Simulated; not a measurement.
This script for a projected density of states of TiO2, space group I4_1/amd with the program, Python API holds a mistake.

`pdos_tio2.py`:
```python
import dft as az
import matplotlib.pyplot as plt
import numpy as np

SETTINGS = {
    "xc": "PBE",
    "filling": "fixed",
    "mesh": (6, 6, 6),
    "extra_bands": 18,
}

structure = (
    az.Lattice.from_parameters(3.7842, 3.7842, 9.5146, alpha=90, beta=90, gamma=90)
    .space_group(141, hermann_mauguin="I41/amd", origin_choice=1)
    .atom("Ti", (0.0, 0.0, 0.0))
    .atom("O", (0.0, 0.0, 0.2081))
    .primitive()
)

base = (
    structure.calculation()
    .functional(SETTINGS["xc"])
    .occupations(SETTINGS["filling"])
    .basis(31 * az.Ry)
    .kpoints(*SETTINGS["mesh"], center="gamma")
    .scf(extra_bands=SETTINGS["extra_bands"])
    .density_of_states(projected=True, energy_step=0.05)
)
session = base.session()
planned = session.plan(threads=1)
out = planned.execute()
summary = out.report()

dos = out.density_of_states()
energy = np.asarray(dos.energies_ev) - dos.fermi_ev
curves = {}
for site in out.projected_density_of_states().sites:
    for shell in site.shells:
        weight = sum(np.sum(curve.g_bin_mean_per_ev, axis=0) for curve in shell.curves)
        name = f"{site.species} {shell.label}"
        curves[name] = curves.get(name, 0) + weight

window = (energy > -10) & (energy < 6)
fig, ax = plt.subplots(figsize=(5.5, 3.5))
for name, g in curves.items():
    if g[window].max() > 0.05:
        ax.plot(energy[window], g[window], label=name, lw=1)
        print(f"{name:8s} peak {g[window].max():7.3f} states/eV at {energy[window][g[window].argmax()]:6.2f} eV")
ax.set(xlabel="E - E_F (eV)", ylabel="states/eV")
ax.legend(fontsize=7)
fig.tight_layout()
fig.savefig("pdos.png", dpi=100)
```

Output of `python pdos_tio2.py`:
```text
Traceback (most recent call last):
  File "pdos_tio2.py", line 32, in <module>
    summary = out.report()
TypeError: 'dict' object is not callable
```

Why does it end like this?

The fault: report is a dict, not a method. The change:

```diff
--- before
+++ after
@@ -31,3 +31,3 @@
 out = planned.execute()
-summary = out.report()
+summary = out.report
```

After the fix:

Running `python pdos_tio2.py` prints:
```text
Ti 3S    peak   0.154 states/eV at  -4.59 eV
Ti 4S    peak   0.457 states/eV at  -4.59 eV
Ti 3P    peak   0.101 states/eV at  -3.49 eV
Ti 3D    peak  14.588 states/eV at   3.66 eV
O 2S     peak   0.354 states/eV at   5.51 eV
O 2P     peak   8.892 states/eV at  -0.59 eV
```

Caveats:
- No spin polarisation was allowed.
- Semilocal gaps usually lie well under measured ones.
- Peaks are the largest values inside the energy window taken; deeper bands lie outside it.
- The crystal has a gap of about 2.17 eV on the mesh; bins of finite width blur the band edges.
- The starting cell is as deposited in a crystallographic database; the results hold for this polymorph, which needn't be the stable one.
- Curves are summed over the cell's atoms. Only shells that the potentials hold have channels, so projections don't add up to the total, least of all where a shell is missing (p of most metals); heights and places of peaks move with the mesh.
- The density of states is complete only as far up as bands were computed.
- It ran for 5.8 s on 1 thread of Arm Neoverse V2, on a shared host, peak memory 0.44 GiB.
